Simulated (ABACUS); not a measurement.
Crystal: InTe.

```
Te In
1.0
     0.00000    3.08000    3.08000
     3.08000    0.00000    3.08000
     3.08000    3.08000    0.00000
Te In
1 1
Direct
  0.50000 0.50000 0.50000
  0.00000 0.00000 0.00000
```

- Program: ABACUS 3.10.1
- Task: single point
- Functional: PBE
- Potentials or basis: PseudoDojo NC SR 0.4.1 PBE standard
- Cutoff: 1361 eV
- Density cutoff: 5442 eV
- Basis: DZP LCAO (the cutoffs set its grid)
- k mesh: 8 × 8 × 8
- Occupations: fermi-dirac, width 0.05 eV
- Spin: no spin polarisation

On this cell: pressure 3.7 GPa; largest force zero by symmetry; band gap on the k mesh none (metal or under the smearing width).

The same run follows on a disturbed copy (atoms moved at random, drawn with an rms of 0.05 Å):

```
Te In
1.0
     0.00000    3.08000    3.08000
     3.08000    0.00000    3.08000
     3.08000    3.08000    0.00000
Te In
1 1
Direct
  0.50239 0.50564 0.49263
  0.00029 0.98794 0.00505
```

Q: What does the disturbed cell give?

A: The energy (extrapolated to zero smearing) moves by +2.8 meV/atom; pressure 3.8 GPa; largest force 0.163 eV/Å; band gap on the k mesh none (metal or under the smearing width).

Forces on the atoms (eV/Å):
```
Te  -0.037  0.072 -0.141
In   0.037 -0.072  0.141
```

Stress tensor (GPa, compression positive):
```
3.71 0.00 0.00
0.00 3.77 0.00
0.00 0.00 3.98
```

Caveats: the atomic orbitals were generated for these runs and aren't a published set; the basis of atomic orbitals isn't converged, which shifts pressures, moduli and gaps.

Cost: of two timed runs behind this (PBE single point; inputs of 2 atoms), the shorter took 6.3 s of wall time and the longer 11 s, on 4 MPI ranks of AMD EPYC 7B13 (Zen 3). Launch command: `OMP_NUM_THREADS=1 mpirun -np 4 abacus > log`. The hosts were shared, so the times are rough.
